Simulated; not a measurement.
**SrH4O3, one structure, two calculations**

Cell: a computed structure from the Materials Project (it need not be an observed phase), taken as it stands.

Space group P2_1 (No. 4); a = 3.6641, b = 6.6215, c = 6.1227 Å, β = 90.02°.

```csv
site,Wyckoff,site symmetry,x,y,z
Sr,2a,1,0.9991,0.7510,0.3701
H3,2a,1,0.7881,0.8276,0.8785
H4,2a,1,0.2071,0.8287,0.8786
H7,2a,1,0.4946,0.5976,0.0308
H9,2a,1,0.5013,0.6017,0.7052
O11,2a,1,0.9974,0.8759,0.7862
O13,2a,1,0.4983,0.7418,0.0568
O15,2a,1,0.4999,0.5353,0.5643
```

One atom of each set is listed.

First run. Level of theory: DFT, PBE, plane waves and PAW, scalar-relativistic, 420 eV cutoff, Γ-centred 7×4×4 k-points, Fermi–Dirac smearing 0.02 eV.

| site | V_zz (10²¹ V/m²) | η |
| --- | --- | --- |
| Sr | 4.05 | 0.77 |
| H3 | 2.61 | 0.11 |
| H4 | 2.64 | 0.11 |
| H7 | 4.43 | 0.02 |
| H9 | 4.47 | 0.00 |
| O11 | -10.58 | 0.79 |
| O13 | 12.57 | 0.14 |
| O15 | 12.69 | 0.08 |

Second run. The same atoms and settings, except that the cutoff is 350 eV.

(1) What does the second run give?

Results:

(1) 

```
site    V_zz     η  change of V_zz
  Sr    4.01  0.77           -0.04
  H3    2.61  0.11            0.00
  H4    2.64  0.11            0.00
  H7    4.40  0.02           -0.03
  H9    4.44  0.00           -0.03
 O11  -10.48  0.79           +0.10
 O13   12.43  0.14           -0.14
 O15   12.56  0.08           -0.13
```

The largest change of V_zz is on O13, from 12.57 to 12.43. In per cent, |V_zz| changes by -1 on Sr, -1 to 0 on H, -1 on O (all sites that start above 0.5).

The largest force is 0.4 eV/Å, so the atoms aren't at the calculated equilibrium and relaxing them would move these values. Without spin–orbit coupling (the program notes it for Sr) the gradients can shift by some per cent, and by up to a factor of two, as the program warns. The lattice is static: at room temperature water may turn and average the couplings of its hydrogen.

Of two timed runs behind this (inputs of 16 atoms), the shorter took 38 s of wall time and the longer 49 s, on one thread of Arm Neoverse V1. Launch command: `dft run input.yaml --threads 1 --pin off --max-ram 2560MiB --backend cpu --events-out ev --progress --plain --runs-dir out`. The hosts were shared, so the times are rough. The program was a development build.
